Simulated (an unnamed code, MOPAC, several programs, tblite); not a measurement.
## Many methods on one cell: LaBi₂O₄Cl (P4/mmm)

LaBi₂O₄Cl (P4/mmm) from a database structure, relaxed with r2SCAN+rVV10 in the unnamed code, was computed with several methods. The symmetry is P4/mmm (No. 123, tetragonal); conventional cell a = 3.939 Å, c = 9.047 Å, 17.55 Å³ an atom. La has 8 O at 2.49 Å; Bi has 4 O at 2.24 Å and 4 Cl at 3.39 Å; Cl has 8 Bi at 3.39 Å and 8 O at 3.59 Å; O has 2 Bi at 2.24 Å and 2 La at 2.49 Å and 2 Cl at 3.59 Å. The values are computed, spin-unpolarised, and not measurements.

```
La Bi Cl O
1.0
     3.93926    0.00000    0.00000
     0.00000    3.93926    0.00000
     0.00000    0.00000    9.04683
La Bi Cl O
1 2 1 4
Direct
  0.00000 0.00000 0.00000
  0.50000 0.50000 0.28591
  0.50000 0.50000 0.71409
  0.00000 0.00000 0.50000
  0.00000 0.50000 0.16779
  0.00000 0.50000 0.83221
  0.50000 0.00000 0.16779
  0.50000 0.00000 0.83221
```

Gaps and times are for a single point on this cell; volume and bulk modulus come from each method's own relaxation or energy curve at fixed shape, which is too stiff where a cell has free coordinates or axes. Times are rough, from shared hosts (Arm Neoverse V2), and each method has its own mesh and cell size. A dagger marks a closed or tiny gap in a crystal that DFT finds insulating: a failure of the method or a wrong SCF state. A double dagger marks a value from a curve with shape and coordinates held. PM6 (MOPAC): levels, charges or heat of formation failed a check of plausibility, so no values are given. A star marks a curve whose lowest point is an end point. PM6 (MOPAC), PM7 (MOPAC), GFN1-xTB (tblite), GFN2-xTB (tblite) treat a cluster of cells at its zone centre, which samples few k points: where these miss a band edge, the gap comes out too large for that reason alone. Gaps from k meshes are read at a limited set of points (mesh, symmetry points, PBE's band edges), so each method's own least gap may be somewhat smaller. xTB and the PM methods were fitted mostly to molecules, and can miss a solid's gap by electronvolts. Curves at held shape can't give the bulk modulus of a layered or molecular crystal, so none is listed. d marks a direct gap, i an indirect one (no mark: not told apart), a dash a value that wasn't computed or didn't pass its checks.

```json
{"method": "light PBE (260 eV and a coarse mesh)", "kind": "light plane-wave", "gap (eV)": "1.25 i", "own volume (Å³/atom)": "–", "bulk modulus (GPa)": "–", "atoms computed": "8", "processor time": "2 s"}
{"method": "GFN1-xTB (tblite)", "kind": "tight binding", "gap (eV)": "0.10†", "own volume (Å³/atom)": "–", "bulk modulus (GPa)": "–", "atoms computed": "72", "processor time": "–"}
{"method": "GFN2-xTB (tblite)", "kind": "tight binding", "gap (eV)": "0.94", "own volume (Å³/atom)": "17.87‡", "bulk modulus (GPa)": "–", "atoms computed": "72", "processor time": "–"}
{"method": "PBE", "kind": "semilocal", "gap (eV)": "1.27 i", "own volume (Å³/atom)": "–", "bulk modulus (GPa)": "–", "atoms computed": "8", "processor time": "12 s"}
{"method": "PM6 (MOPAC)", "kind": "semi-empirical", "gap (eV)": "–", "own volume (Å³/atom)": "–", "bulk modulus (GPa)": "–", "atoms computed": "72", "processor time": "–"}
{"method": "PM7 (MOPAC)", "kind": "semi-empirical", "gap (eV)": "2.53", "own volume (Å³/atom)": "15.87*‡", "bulk modulus (GPa)": "–", "atoms computed": "72", "processor time": "–"}
{"method": "r2SCAN", "kind": "semilocal", "gap (eV)": "1.66 i", "own volume (Å³/atom)": "–", "bulk modulus (GPa)": "–", "atoms computed": "8", "processor time": "27 s"}
```

Against r2SCAN (1.66 eV) and with closed or daggered gaps left aside, the nearest gap at the points sampled is that of PBE (-0.39 eV) and the farthest that of PM7 (MOPAC) (+0.87 eV). r2SCAN is only a yardstick of convenience: semilocal gaps usually lie below measured ones, which GLLB-SC and hybrids aim to mend.

Runs without a result: GLLB-SC (GPAW) (single point).

Spin-orbit coupling is left out; in compounds of Pb, Bi, Tl or Hg it can lower a gap by up to about 1 eV, split its edges or invert the bands.
